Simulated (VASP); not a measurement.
# Find the fault: Eu, spin and orbital moments with spin-orbit coupling

Eu, Im-3m (no. 229), 1 atom in the cell. LDA, spin-orbit coupling; PAW potentials Eu (PBE set).

The electronic loop stops at its limit of 80 steps (NELM) without converging; the working input needs 22.

The input:

INCAR:
```
PREC = Accurate
ENCUT = 430
EDIFF = 1E-7
NELM = 80
ALGO = Normal
ISMEAR = 1
SIGMA = 0.1
LREAL = False
LASPH = True
LMAXMIX = 6
LORBIT = 11
LWAVE = False
LCHARG = False
GGA = CA
VOSKOWN = 1
GGA_COMPAT = False
ISYM = -1
LSORBIT = True
LORBMOM = True
MAGMOM = 3*0
NBANDS = 31
AMIX = 0.2
BMIX = 1E-4
AMIX_MAG = 0.8
BMIX_MAG = 1E-4
```

KPOINTS:
```
Automatic mesh
0
Gamma
  7 7 7
  0 0 0
```

POSCAR:
```
Eu
1.0
   -2.3030000000      2.3030000000      2.3030000000
    2.3030000000     -2.3030000000      2.3030000000
    2.3030000000      2.3030000000     -2.3030000000
Eu
1
Direct
    0.0000000000      0.0000000000      0.0000000000
```

Commands:
```
cat potpaw_PBE.64/Eu/POTCAR > POTCAR
mpirun -np 4 vasp_ncl > vasp.out
```

## Answer

Cause: moments started at zero.

Changes that mend it:
```
- MAGMOM = 3*0
+ MAGMOM = 0 0 7.5
```

The faulty run was also given a lower NELM, to keep it short.

Run times: 3 timed runs behind this (1 unconverged or failed) lasted 4 to 90 min of wall time each, on 4 MPI ranks of AMD EPYC 9R45 (Zen 5). Of these: LDA relaxation with spin-orbit coupling, 90 min. The hosts were shared, so the times are rough.
